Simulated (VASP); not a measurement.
Wanted: the native input for a VASP 6.6.1 run.

* Task: Berry-phase polarisation
* Functional: PBE
* Potentials or basis: VASP PAW PBE potentials, release 64 (Cu, Cl)
* Cutoff: 520 eV
* k mesh: 8 × 8 × 4
* Occupations: gaussian, width 0.02 eV
* Spin: no spin polarisation
* Further INCAR settings: ALGO = Fast; EDIFF = 1e-06

The structure of CuCl lies in POSCAR:

```
CuCl
1.0
    3.9100000000      0.0000000000      0.0000000000
   -1.9550000000      3.3861593288      0.0000000000
    0.0000000000      0.0000000000      6.4200000000
Cu Cl
2 2
Direct
    0.6666666667      0.3333333333      0.5000000000
    0.3333333333      0.6666666667      0.0000000000
    0.6666666667      0.3333333333      0.8850000000
    0.3333333333      0.6666666667      0.3850000000
```

The input as run:

INCAR

```
PREC = Accurate ; ENCUT = 520
EDIFF = 1E-6 ; ISMEAR = 0
SIGMA = 0.02 ; LREAL = False
LASPH = True ; NELM = 80
ALGO = Fast ; ISIF = 2
LWAVE = False ; LCHARG = False
GGA = PE ; LCALCPOL = True
```

KPOINTS

```
Automatic mesh
0
Gamma
  8 8 4
```

Potentials or basis: VASP PAW PBE potentials, release 64 (Cu, Cl).

The run is started by

```bash
$ cat potpaw_PBE.64/Cu/POTCAR potpaw_PBE.64/Cl/POTCAR > POTCAR
$ mpirun -np 1 vasp_std > vasp.out
```

Wall time 60 s on 1 thread of Intel(R) Xeon(R) 6975P-C (Granite Rapids), on a shared host, peak memory 0.25 GiB.
